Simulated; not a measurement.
# TaTiC2: pressure against volume

TaTiC2, R-3m, a = 3.122 Å, c = 15.236 Å. The structure is a Materials Project entry; whether it is the stable form wasn't checked. The program: PBE, PAW, 420 eV, Γ-centred 15×15×15 mesh on 4 atoms, Gaussian smearing 0.10 eV; no spin polarisation. Shape and atoms are relaxed at each volume; pressure is positive in compression.

| V (Å³/atom) | P (GPa) |
| --- | --- |
| 9.430 | 47.11 |
| 9.751 | 32.47 |
| 10.073 | 19.94 |
| 10.394 | 9.21 |
| 10.716 | 0.01 |
| 11.037 | -7.88 |
| 11.358 | -14.63 |
| 11.787 | ? |

Q: Take V0 = 10.716 Å³/atom, count pressures from its P0 = 0.01 GPa, fit the third-order Birch–Murnaghan form to the other rows, and predict the missing pressure.

A: With the Eulerian strain f = ½[(V0/V)^(2/3) − 1] and y = (P − P0)/[3f(1 + 2f)^(5/2)], the form is the line y = B0 + 1.5 B0 (B0′ − 4) f. Rows (f, y): 0.04448, 285.2; 0.03247, 284.7; 0.02106, 284.5; 0.01027, 283.8; -0.00974, 283.6; -0.01902, 282.7. Means f = 0.01325, y = 284.08; Σ(Δf)² = 0.002984, ΣΔfΔy = 0.1066; the slope is their ratio. y = 283.6 + 35.71 f GPa, so B0 = 283.6 GPa and B0′ = 4 + 2 × (35.71)/(3 × 283.6) = 4.08. At V = 11.787, f = -0.03077, y = 282.50 and P = -22.24 GPa. The run gave -22.14 GPa, so the fit is 0.10 GPa too low, a small miss on the scale of the series. The form still works here, 22 % of the fitted range beyond its end.

Spin–orbit coupling is left out, which can shift energies with elements as heavy as these.

Cost: 8 runs of about 14 core-minutes in all, on Intel Xeon Platinum 8175M (Skylake/Cascade Lake) (shared hosts).